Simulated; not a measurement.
**BeH2O2 (Behoite): a single-point run**

Wanted: field gradients for BeH2O2 (Behoite).

Computed with an electronic-structure code (DFT, PBE, plane-wave PAW, default files, scalar-relativistic, unless a step's input says otherwise).

### Step 1. The system as given

Symmetry: P2_12_12_1, No. 19, orthorhombic system. Conventional cell: a = 4.534 Å, b = 4.625 Å, c = 7.038 Å, α = 90.00°, β = 90.00°, γ = 90.00°. Be (site symmetry 1) has 4 O at 1.60 to 1.65 Å as nearest neighbours. H (site symmetry 1) is surrounded by 1 O at 1.02 Å. Around H (site symmetry 1) lie 1 O at 0.97 Å. O (site symmetry 1) has 1 H at 1.02 Å as nearest neighbours. Around O (site symmetry 1) lie 1 H at 0.97 Å.

Coordinates:

```
Be H O
1.0
     4.53360    0.00000    0.00000
     0.00000    4.62550    0.00000
     0.00000    0.00000    7.03840
Be H O
4 8 8
Direct
  0.03020 0.70770 0.62610
  0.46980 0.29230 0.12610
  0.53020 0.79230 0.37390
  0.96980 0.20770 0.87390
  0.26700 0.09600 0.59830
  0.23300 0.90400 0.09830
  0.76700 0.40400 0.40170
  0.73300 0.59600 0.90170
  0.35200 0.43400 0.77800
  0.14800 0.56600 0.27800
  0.85200 0.06600 0.22200
  0.64800 0.93400 0.72200
  0.19300 0.10400 0.04130
  0.30700 0.89600 0.54130
  0.69300 0.39600 0.95870
  0.80700 0.60400 0.45870
  0.15200 0.42400 0.72940
  0.34800 0.57600 0.22940
  0.65200 0.07600 0.27060
  0.84800 0.92400 0.77060
```

### Step 2. Running it

Input file input.yaml:

```yaml
crystal:
  lattice:
    - [4.5336, 0.0, 0.0]
    - [0.0, 4.6255, 0.0]
    - [0.0, 0.0, 7.0384]
  atoms:
    - { symbol: Be, position: [0.0302, 0.7077, 0.6261] }
    - { symbol: Be, position: [0.4698, 0.2923, 0.1261] }
    - { symbol: Be, position: [0.5302, 0.7923, 0.3739] }
    - { symbol: Be, position: [0.9698, 0.2077, 0.8739] }
    - { symbol: H, position: [0.267, 0.096, 0.5983] }
    - { symbol: H, position: [0.233, 0.904, 0.0983] }
    - { symbol: H, position: [0.767, 0.404, 0.4017] }
    - { symbol: H, position: [0.733, 0.596, 0.9017] }
    - { symbol: H, position: [0.352, 0.434, 0.778] }
    - { symbol: H, position: [0.148, 0.566, 0.278] }
    - { symbol: H, position: [0.852, 0.066, 0.222] }
    - { symbol: H, position: [0.648, 0.934, 0.722] }
    - { symbol: O, position: [0.193, 0.104, 0.0413] }
    - { symbol: O, position: [0.307, 0.896, 0.5413] }
    - { symbol: O, position: [0.693, 0.396, 0.9587] }
    - { symbol: O, position: [0.807, 0.604, 0.4587] }
    - { symbol: O, position: [0.152, 0.424, 0.7294] }
    - { symbol: O, position: [0.348, 0.576, 0.2294] }
    - { symbol: O, position: [0.652, 0.076, 0.2706] }
    - { symbol: O, position: [0.848, 0.924, 0.7706] }
kpoints:
  mp_grid: { grid: [5, 5, 3] }
scf:
  occupations: { method: fermi_dirac, width: 0.02 }
  max_iter: 75
hamiltonian:
  xc: pbe
  pseudopotentials: { kind: paw }
output:
  forces: true
  stress: true
  populations: true
  efg:
    quadrupole_moments_barn: { Be: 0.05288, H: 0.00285783, O: -0.02558 }
    contact_densities: true
basis:
  ecutwfc: "50 eV"
```

Started as:

```sh
dft run input.yaml --threads 1 --pin off --max-ram 2560MiB --backend cpu --events-out ev --progress --plain --runs-dir out
```

What happens when this is run?

The program finished normally, with warnings (cutoff below recommended). It gives a pressure of 150 GPa and a largest force of 42.4 eV/Å, which is large; a structure far from rest gives such values too, whatever the setting.

In the input, basis.ecutwfc is 50 eV. The basis cutoff is far too low: the plane waves can't represent the orbitals near the cores. The potentials' recommended cutoff is 420 eV.

To check: delete basis.ecutwfc (the default then holds).

Timing: of two timed runs behind this (inputs of 20 atoms), the shorter needed 3 s of wall time and the longer 22 s, on one thread of Arm Neoverse V1. The hosts were shared, so the times are rough. The program was a development build.
